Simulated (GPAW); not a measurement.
A run of GPAW 26.7.0 is set up as follows.

File run.py:

```python
from ase import Atoms
from ase.filters import FrechetCellFilter
from ase.io import write
from ase.optimize import BFGS
from gpaw import GPAW, PW

atoms = Atoms(['Ge', 'Ge', 'Ge', 'Ge'],
              cell=[[3.9975858431, 0.0, 0.0],
                    [-1.9987929216, 3.462010894, 0.0],
                    [0.0, 0.0, 6.59937795]],
              scaled_positions=[[0.3333333333, 0.6666666667, 0.93709875],
                                [0.6666666667, 0.3333333333, 0.43709875],
                                [0.3333333333, 0.6666666667, 0.56290125],
                                [0.6666666667, 0.3333333333, 0.06290125]],
              pbc=True)

calc = GPAW(mode=PW(600),
            xc='PBE',
            kpts={'size': (6, 6, 3), 'gamma': True},
            occupations={'name': 'fermi-dirac', 'width': 0.05},
            nbands=18,
            convergence={'density': 1e-05, 'forces': 0.0001},
            maxiter=150,
            txt='gpaw.txt')
atoms.calc = calc
opt = BFGS(FrechetCellFilter(atoms), trajectory='relax.traj', logfile='-')
done = opt.run(fmax=0.02, steps=60)
calc.write('gs.gpw')
write('result.traj', atoms)
print('Converged:', done)
print('Cell:', atoms.cell.cellpar().round(4))
print('Volume:', round(atoms.get_volume(), 4))
print(atoms.get_scaled_positions().round(5))
```

Potentials or basis: GPAW PAW data sets (gpaw-data 1.2.1), pw.

Launch:

```sh
$ OMP_NUM_THREADS=1 python run.py
```

Problem. Estimate the space group after relaxing (to 0.05 Å).

Solution. P6_3/mmc (No. 194).

Problem. Predict the relaxed cell.

Solution. a = 4.068 Å, b = 4.068 Å, c = 6.700 Å, α = 90.00°, β = 90.00°, γ = 120.00°.

Problem. Estimate the band gap on the k mesh.

Solution. 0.25 eV, direct.

The path:
| step | energy change (eV) | largest force (eV/Å) | pressure (GPa) | volume (Å³) |
| --- | --- | --- | --- | --- |
| 1 | 0.0000 | 0.0268 | 3.29 | 91.33 |
| 2 | -0.0092 | 0.0160 | 2.95 | 91.79 |
| 3 | -0.0480 | 0.0655 | 0.00 | 95.99 |
| 4 | -0.0482 | 0.0445 | 0.02 | 95.97 |
| 5 | -0.0483 | 0.0023 | 0.00 | 96.00 |

Caveat: the real-space grid changes only in steps as the cell moves; an odd mesh through Γ misses points on the zone boundary, where band edges often lie.

Time and hardware: the PBE cell relaxation behind this (4 atoms in its input) took 54 s (wall time) on one thread of Arm Neoverse V2. The host was shared with other jobs, which can slow a run.
